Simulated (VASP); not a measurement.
Crystal: TlIO3.

```xyz
5
Lattice="3.1508 1.8191 2.6554 -3.1508 1.8191 2.6554 0.0000 -3.6382 2.6554" Properties=species:S:1:pos:R:3 pbc="T T T"
Tl    0.0000    0.0000    0.0697
I     0.0000    0.0000    3.9980
O     1.3907    0.8029    4.8517
O    -1.3907    0.8029    4.8517
O     0.0000   -1.6059    4.8517
```

The cell comes from a database or a generator and needn't be the stable form of this composition.

Base run:

| Quantity | Value |
| --- | --- |
| Program | VASP 6.6.1 |
| Functional | r2SCAN |
| Potentials or basis | VASP PAW PBE potentials, release 64 (Tl_d, I, O) |
| Cutoff | 520 eV |
| k mesh | 4 × 4 × 4 |
| Occupations | gaussian, width 0.01 eV |
| Spin | no spin polarisation |

Its results: band gap on the k mesh 3.06 eV, direct; pressure 0.2 GPa; largest force 0.017 eV/Å.

**Question.** The run is repeated on the same cell with these changes: functional from r2SCAN to PBE; further incar settings from ALGO = Normal; EDIFF = 1e-06; NBANDS = 27 to ALGO = Normal; EDIFF = 1e-07; NBANDS = 27. What comes out?

**Answer.** Band gap on the k mesh 2.76 eV, direct; pressure 3.9 GPa; largest force 0.835 eV/Å.

Caveats: spin-orbit coupling is left out, which as a rule narrows the gap of such compounds by several tenths of an eV; the PAW data sets were made with another functional, which shifts forces and pressure a little (some runs).

A k mesh can miss the band edges.

Wall times with 5 atoms in the input: PBE single point, 26 s; r2SCAN single point, 87 s. They ran on one MPI rank of AMD EPYC 9R45 (Zen 5). Launch command: `mpirun -np 1 vasp_std > vasp.out`. The times give a sense of scale, and aren't a controlled comparison. The hosts were shared with other jobs.
